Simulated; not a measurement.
This script for a projected density of states of PbS, space group Cmcm with the DFT code, driven from Python holds a mistake.

Script `run_pdos.py`:
```python
"""Which atoms and shells make the states of PbS."""

import dft
import numpy as np

structure = (
    dft.Lattice.from_parameters(4.159905, 11.982594, 4.279321, alpha=90, beta=90, gamma=90)
    .space_group(63, hermann_mauguin="Cmcm")
    .atom("Pb", [0.5, 0.630563, 0.75])
    .atom("S", [0.5, 0.854797, 0.75])
    .primitive()
)

calc = (
    structure.calculation()
    .functional("PBEsol")
    .basis(38 * dft.Ry)
    .kpoints(6, 6, 4)
    .occupations(dft.OccupationsMethod.FERMI_DIRAC, width=0.02)
    .scf(extra_bands=14)
    .density_of_states(projected=True, energy_step=0.1)
)
done = calc.run(threads=1)
summary = done.report

dos = done.density_of_states
energy = np.asarray(dos.energies_ev) - dos.fermi_ev
curves = {}
for site in done.projected_density_of_states().sites:
    for shell in site.shells:
        weight = sum(np.sum(curve.g_bin_mean_per_ev, axis=0) for curve in shell.curves)
        name = f"{site.species} {shell.label}"
        curves[name] = curves.get(name, 0) + weight

print("E-EF   " + " ".join(f"{name:>8s}" for name in curves))
for e in np.arange(-6, 4 + 0.1, 1.0):
    print(f"{e:5.1f}  " + " ".join(f"{np.interp(e, energy, g):8.3f}" for g in curves.values()))
```

```console
$ python run_pdos.py
Traceback (most recent call last):
  File "run_pdos.py", line 27, in <module>
    energy = np.asarray(dos.energies_ev) - dos.fermi_ev
                        ^^^^^^^^^^^^^^^
AttributeError: 'builtin_function_or_method' object has no attribute 'energies_ev'
```

Why does it end like this?

The fault: a method is named but not called. The change:

```diff
--- before
+++ after
@@ -25,3 +25,3 @@
 
-dos = done.density_of_states
+dos = done.density_of_states()
 energy = np.asarray(dos.energies_ev) - dos.fermi_ev
```

The mended script runs so:

```console
$ python run_pdos.py
E-EF      Pb 6S    Pb 6P    Pb 5D     S 3S     S 3P
 -6.0     0.000    0.000    0.000    0.000    0.000
 -5.0     0.000    0.000    0.000    0.000    0.000
 -4.0     0.043    0.764    0.007    0.021    1.213
 -3.0     0.069    0.952    0.011    0.038    2.314
 -2.0     0.230    0.675    0.019    0.027    3.591
 -1.0     0.666    0.559    0.013    0.072    3.934
  0.0     0.000    0.000    0.000    0.000    0.000
  1.0     0.050    0.452    0.001    0.052    0.063
  2.0     0.052    1.694    0.003    0.165    0.373
  3.0     0.049    2.199    0.003    0.091    0.608
  4.0     0.027    1.819    0.001    0.032    0.622
```

Reading the output:
- Spin-orbit coupling, left out here, can change this gap by several tenths of an eV, and inverted bands can meet off the mesh.
- In a crystal with a gap the Fermi level's place inside it depends on smearing and mesh.
- The crystal has a gap of about 1.21 eV on the mesh; bins of finite width blur the band edges.
- Spin-orbit coupling, which matters for elements this heavy, is left out.
- This cell is a computed structure, which may not be the phase found in nature.
- Curves are summed over the cell's atoms. Only shells that the potentials hold have channels, so projections don't add up to the total, least of all where a shell is missing (p of most metals); heights and places of peaks move with the mesh.
- The density of states is complete only as far up as bands were computed.
- Run time: 8.7 s on 1 thread of Arm Neoverse V2, on a shared host, peak memory 0.51 GiB.
